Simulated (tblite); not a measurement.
# SrAlSiH with GFN2-xTB from a Python script

These are simulated results from tblite 0.8.0, not measurements. The cell began as a database structure and was relaxed with r2SCAN in plane waves (unnamed code). It may be hypothetical. All runs are without spin polarisation.

The symmetry is P3m1 (No. 156, trigonal); conventional cell a = 4.219 Å, c = 4.967 Å, 19.14 Å³ an atom. Around Sr lie 3 H at 2.50 Å and 6 Si at 3.30–3.67 Å; around Al lie 1 H at 1.74 Å and 3 Si at 2.48 Å; around Si lie 3 Al at 2.48 Å and 6 Sr at 3.30–3.67 Å; around H lie 1 Al at 1.74 Å and 3 Sr at 2.50 Å.

tblite solves periodic systems at the zone centre alone, so the script builds a cluster of 3×3×2 conventional cells (72 atoms), which folds in a coarse mesh of k points.

Input script:

```python
import json
from ase import Atoms
from ase.build import make_supercell
from ase.units import Bohr, GPa, Hartree
from tblite.interface import Calculator

atoms = Atoms(['Sr', 'Al', 'Si', 'H'],
              cell=[[4.218688, -0.0, 0.0], [-2.109344, 3.653491, -0.0], [0.0, -0.0, 4.966827]],
              scaled_positions=[[-0.0, -0.0, 0.000414], [0.666667, 0.333333, 0.45946], [0.333333, 0.666667, 0.553107], [0.666667, 0.333333, 0.110019]],
              pbc=True)
cluster = make_supercell(atoms, [[3, 0, 0], [0, 3, 0], [0, 0, 2]])
calc = Calculator('GFN2-xTB', cluster.numbers, cluster.positions / Bohr, lattice=cluster.cell[:] / Bohr, periodic=cluster.pbc)
calc.set('temperature', 0.02 / Hartree)
calc.set('max-iter', 150)
res = calc.singlepoint()
levels = res.get('orbital-energies') * Hartree
nv = round(res.get('orbital-occupations').sum() / 2)
cells = len(cluster) // len(atoms)
out = {'energy_per_cell': res.get('energy') * Hartree / cells, 'homo': levels[nv - 1], 'lumo': levels[nv],
       'stress': (-res.get('virial') * Hartree / cluster.get_volume() / GPa).tolist(), 'charges': res.get('charges')[:len(atoms)].tolist(), 'electrons': 2 * nv / cells}
json.dump(out, open('results.json', 'w'))
for key, value in out.items():
    print(key, value)
```

Command: `python run.py`. It took 44 s on 1 thread of AMD EPYC 7B13 (Zen 3), on a shared host, peak memory 0.12 GiB.

The log:

```
------------------------------------------------------------
  cycle        total energy    energy error   density error
------------------------------------------------------------
      1     -61.46372964120  -6.1844808E+01   4.1874492E-01
      2     -59.79486999836   1.6688596E+00   3.3647105E-01
      3     -65.54836823868  -5.7534982E+00   2.0796102E-01
      4     -67.39628809195  -1.8479199E+00   3.3509815E-01
      5     -67.46901932846  -7.2731237E-02   2.9156684E-01
      6     -67.81865813105  -3.4963880E-01   1.1576454E-01
      7     -67.89145804680  -7.2799916E-02   1.0064182E-01
      8     -67.81908592291   7.2372124E-02   1.4988138E-01
      9     -67.69197379831   1.2711212E-01   1.1276237E-01
     10     -67.82713835331  -1.3516455E-01   5.4701088E-02
     11     -67.77888065825   4.8257695E-02   6.3372237E-02
     12     -67.90083976274  -1.2195910E-01   8.6710466E-02
     13     -67.89532198511   5.5177776E-03   1.1870951E-01
     14     -67.87792060153   1.7401384E-02   1.4353512E-01
     15     -67.87771389616   2.0670538E-04   1.4395869E-01
     16     -67.87671694880   9.9694735E-04   1.4442833E-01
     17     -67.85803817265   1.8678776E-02   1.5558460E-01
     18     -67.85148066602   6.5575066E-03   1.6047546E-01
     19     -67.85177895543  -2.9828941E-04   1.6232433E-01
     20     -67.85232419731  -5.4524188E-04   1.6260493E-01
     21     -67.85017687770   2.1473196E-03   1.6162344E-01
     22     -67.84516619360   5.0106841E-03   1.6041855E-01
     23     -67.84582059957  -6.5440597E-04   1.6060016E-01
     24     -67.84177197235   4.0486272E-03   1.5948609E-01
     25     -67.84172786002   4.4112332E-05   1.5954175E-01
     26     -67.84017133851   1.5565215E-03   1.5924936E-01
     27     -67.84554520963  -5.3738711E-03   1.6017475E-01
     28     -67.85524572565  -9.7005160E-03   1.6211956E-01
     29     -67.84898967458   6.2560511E-03   1.5863713E-01
     30     -67.85238601001  -3.3963354E-03   1.5754444E-01
     31     -67.85091022655   1.4757835E-03   1.5714577E-01
     32     -67.84771691392   3.1933126E-03   1.5341948E-01
     33     -67.84701565064   7.0126328E-04   1.5318706E-01
     34     -67.84667467128   3.4097936E-04   1.5411576E-01
     35     -67.84696547235  -2.9080107E-04   1.5446515E-01
     36     -67.84848609180  -1.5206194E-03   1.5450233E-01
     37     -67.84766103925   8.2505255E-04   1.5609165E-01
     38     -67.84774479718  -8.3757933E-05   1.5982096E-01
     39     -67.86075100131  -1.3006204E-02   1.6431273E-01
     40     -67.86141367447  -6.6267316E-04   1.6446791E-01
     41     -67.85606578829   5.3478862E-03   1.6126772E-01
     42     -67.87290775487  -1.6841967E-02   1.6277567E-01
     43     -67.86193051403   1.0977241E-02   1.5410758E-01
     44     -67.84271163573   1.9218878E-02   1.4224548E-01
     45     -67.80538510079   3.7326535E-02   1.4771188E-01
     46     -67.82325947393  -1.7874373E-02   1.3289825E-01
     47     -67.78805473416   3.5204740E-02   1.2214513E-01
     48     -67.78393354981   4.1211843E-03   1.2381548E-01
     49     -67.83892877275  -5.4995223E-02   9.4998604E-02
     50     -67.84916938919  -1.0240616E-02   8.9695196E-02
[... 5 lines left out ...]
     56     -67.96084517024  -3.0225778E-02   8.7119747E-02
     57     -67.97646408734  -1.5618917E-02   9.2323945E-02
     58     -67.98667195773  -1.0207870E-02   9.4580093E-02
     59     -67.93603154268   5.0640415E-02   8.3180697E-02
     60     -67.90038614816   3.5645395E-02   7.9767853E-02
     61     -67.89725012682   3.1360213E-03   8.0167974E-02
     62     -67.89633993895   9.1018787E-04   7.7907836E-02
     63     -67.88460548574   1.1734453E-02   7.8572968E-02
     64     -67.89295890164  -8.3534159E-03   7.7892798E-02
     65     -67.90411502462  -1.1156123E-02   7.7466582E-02
     66     -67.89487297258   9.2420520E-03   7.6968051E-02
     67     -67.91461085172  -1.9737879E-02   7.6595007E-02
     68     -67.94867245455  -3.4061603E-02   7.7698336E-02
     69     -67.95448165223  -5.8091977E-03   7.6532999E-02
     70     -67.99108920943  -3.6607557E-02   8.2788522E-02
     71     -68.00418986067  -1.3100651E-02   8.4393331E-02
     72     -67.92392232185   8.0267539E-02   6.9207000E-02
     73     -67.91822510610   5.6972158E-03   6.9509283E-02
     74     -67.92116178802  -2.9366819E-03   6.9325072E-02
     75     -67.91345363828   7.7081497E-03   6.8757080E-02
     76     -67.91841936839  -4.9657301E-03   6.9195118E-02
     77     -67.85916889130   5.9250477E-02   7.2234074E-02
     78     -67.86561999012  -6.4510988E-03   7.1353684E-02
     79     -67.87915413346  -1.3534143E-02   6.8127849E-02
     80     -67.89331598118  -1.4161848E-02   6.4626319E-02
     81     -67.89789022551  -4.5742443E-03   6.4600312E-02
     82     -67.91049153178  -1.2601306E-02   6.3335227E-02
     83     -67.91390816575  -3.4166340E-03   6.2777818E-02
     84     -67.94162664764  -2.7718482E-02   6.6108704E-02
     85     -67.94638911098  -4.7624633E-03   6.6856189E-02
     86     -67.95057959975  -4.1904888E-03   6.8024797E-02
     87     -67.95091554814  -3.3594840E-04   6.8044917E-02
     88     -68.01273669383  -6.1821146E-02   7.9214208E-02
     89     -68.05438884448  -4.1652151E-02   8.8244501E-02
     90     -68.06066573395  -6.2768895E-03   8.9284535E-02
     91     -67.96358134946   9.7084384E-02   6.9449295E-02
     92     -67.94403913819   1.9542211E-02   6.5209427E-02
     93     -67.94527653818  -1.2374000E-03   6.5382454E-02
     94     -67.93811592597   7.1606122E-03   6.4047436E-02
     95     -67.93301002063   5.1059053E-03   6.3442886E-02
     96     -67.94207620836  -9.0661877E-03   6.4451804E-02
     97     -67.94234091329  -2.6470493E-04   6.4435874E-02
     98     -67.88527715514   5.7063758E-02   6.2559005E-02
     99     -67.89175972507  -6.4825699E-03   6.1605982E-02
    100     -67.88189393942   9.8657857E-03   6.2766409E-02
    101     -67.88661691438  -4.7229750E-03   6.2087502E-02
    102     -67.88815762038  -1.5407060E-03   6.1870943E-02
    103     -67.88796168409   1.9593630E-04   6.1892219E-02
    104     -67.89865214756  -1.0690463E-02   6.1205769E-02
    105     -67.90039102745  -1.7388799E-03   6.1076546E-02
    106     -67.90126559931  -8.7457187E-04   6.1328186E-02
    107     -67.89911342957   2.1521697E-03   6.1414604E-02
    108     -67.88761377348   1.1499656E-02   6.2542629E-02
    109     -67.88848755353  -8.7378005E-04   6.2425236E-02
    110     -67.86153618734   2.6951366E-02   6.6874101E-02
    111     -67.86389913883  -2.3629515E-03   6.6403156E-02
    112     -67.86429766797  -3.9852914E-04   6.6251327E-02
    113     -67.86785366088  -3.5559929E-03   6.5519318E-02
    114     -67.85466754411   1.3186117E-02   6.8935049E-02
    115     -67.85182057704   2.8469671E-03   6.9945648E-02
    116     -67.85183729529  -1.6718252E-05   6.9931760E-02
    117     -67.82943233724   2.2404958E-02   7.6482722E-02
    118     -67.81803835215   1.1393985E-02   7.9846360E-02
    119     -67.81842495445  -3.8660230E-04   7.9743040E-02
    120     -67.79904294446   1.9382010E-02   8.5605927E-02
    121     -67.80187128678  -2.8283423E-03   8.4645121E-02
    122     -67.80612999469  -4.2587079E-03   8.3188312E-02
    123     -67.80937612311  -3.2461284E-03   8.2257106E-02
    124     -67.82151329970  -1.2137177E-02   7.8543312E-02
    125     -67.82104969106   4.6360864E-04   7.8659450E-02
    126     -67.82563923625  -4.5895452E-03   7.7326491E-02
    127     -67.83222012141  -6.5808852E-03   7.5308968E-02
    128     -67.83179268425   4.2743716E-04   7.5425937E-02
    129     -67.87141480062  -3.9622116E-02   6.3867454E-02
    130     -67.89180181128  -2.0387011E-02   5.8113203E-02
    131     -67.92335833450  -3.1556523E-02   5.7325643E-02
    132     -67.91458444002   8.7738945E-03   5.6688024E-02
    133     -68.00433871987  -8.9754280E-02   6.9328483E-02
    134     -68.03448147710  -3.0142757E-02   7.5379366E-02
    135     -68.02225199306   1.2229484E-02   7.2728528E-02
    136     -68.00595853487   1.6293458E-02   6.9447195E-02
    137     -67.95251500605   5.3443529E-02   5.9269949E-02
    138     -68.00797944669  -5.5464441E-02   6.9539491E-02
    139     -68.00260952552   5.3699212E-03   6.8400084E-02
    140     -68.03280914879  -3.0199623E-02   7.4754586E-02
    141     -68.04882762175  -1.6018473E-02   7.8071348E-02
    142     -68.05163769125  -2.8100695E-03   7.8752105E-02
    143     -68.06208327145  -1.0445580E-02   8.1421576E-02
    144     -68.07459669833  -1.2513427E-02   8.4579901E-02
    145     -68.07072836349   3.8683348E-03   8.3614281E-02
    146     -68.06976343613   9.6492736E-04   8.3042416E-02
    147     -68.07364234551  -3.8789094E-03   8.4146322E-02
    148     -68.07298486227   6.5748324E-04   8.3535749E-02
    149     -68.07014061938   2.8442429E-03   8.2856539E-02
    150     -68.05655685446   1.3583765E-02   7.9462104E-02
------------------------------------------------------------

 total:                                  43.091 sec
tblite.exceptions.TBLiteRuntimeError: SCF not converged in 150 cycles
```

The self-consistent cycle didn't converge within its limit, so this run gives no property of the crystal.

xTB was fitted mostly to molecules, and a small cluster samples few k points, so gaps, pressures and kinks along a curve can be far from a solid's.
